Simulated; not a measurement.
Write the native input for the program that does the following.

```
Task                : single point
Functional          : PBEsol
Dispersion          : D4
Potentials or basis : built-in PAW
Cutoff              : 420 eV (not typed: the program's choice for these potentials)
k mesh              : 7 × 7 × 7
Occupations         : fermi-dirac, width 0.1 eV
Spin                : collinear spin, ferromagnetic start
Starting moments    : [0.0, 3.0, 0.0, 0.0, 0.0] μB
Hubbard terms       : Cr d U = 7 eV
Hubbard projectors  : ortho-atomic (the default)
Double counting     : fll (the default)
```

SrCrO3:

```
CELL_PARAMETERS angstrom
3.86933 0.02733 -0.00221
0.02733 3.93058 -0.04556
-0.00221 -0.04556 3.88070
ATOMIC_POSITIONS crystal
Sr 0.50000 0.50000 0.50000
Cr 0.00000 0.00000 0.00000
O 0.00000 0.00000 0.50000
O 0.00000 0.50000 0.00000
O 0.50000 0.00000 0.00000
```

The cell comes from a database or a generator and needn't be the stable form of this composition.

The cell isn't the ideal one: cell strained at random at fixed volume.

One way to write it, as run:

input.yaml

```yaml
crystal:
  lattice:
    - [3.869331, 0.027326, -0.002211]
    - [0.027326, 3.930579, -0.045556]
    - [-0.002211, -0.045556, 3.880696]
  atoms:
    - { symbol: Sr, position: [0.5, 0.5, 0.5] }
    - { symbol: Cr, position: [0.0, 0.0, 0.0], spin: 3.0 }
    - { symbol: O, position: [0.0, 0.0, 0.5] }
    - { symbol: O, position: [0.0, 0.5, 0.0] }
    - { symbol: O, position: [0.5, 0.0, 0.0] }
hamiltonian:
  xc: pbesol
  pseudopotentials: { kind: paw }
  dispersion: d4
  hubbard: { sites: [{ species: Cr, l: d, u_eff: 7.0 }] }
magnetization:
  spin_polarized: true
kpoints:
  mp_grid: { grid: [7, 7, 7] }
scf:
  occupations: { method: fermi_dirac, width: 0.1 }
output:
  forces: true
  stress: true
  eigenvalues: true
```

Potentials or basis: built-in PAW.

Run with:

```bash
$ dft run input.yaml --threads 2 --pin off --max-ram 5632MiB --backend cpu --events-out ev --progress --plain --runs-dir out
```

It gave:

The pressure is -2.7 GPa, the band gap on the k mesh is none (metal or under the smearing width) and the net moment is 2.02 μB per cell. The absolute moment is 3.72 μB per cell and the site moments are Sr +0.01; Cr +2.30; O -0.27, -0.24 μB.

Caveat: the magnetic or orbital state may not be the lowest; the pressure holds a Pulay correction of +0.7 GPa for the finite cutoff; a cell with one magnetic atom can't hold antiferromagnetic order, which such compounds often take; pairwise dispersion overbinds metals, which lowers pressure and volume; the PAW data sets come from PBE, with cores solved anew for the run's functional, which leaves a small shift of forces and pressure.

It took 50 s on 2 threads of Arm Neoverse V1, with other jobs on the host, peak memory 0.83 GiB.
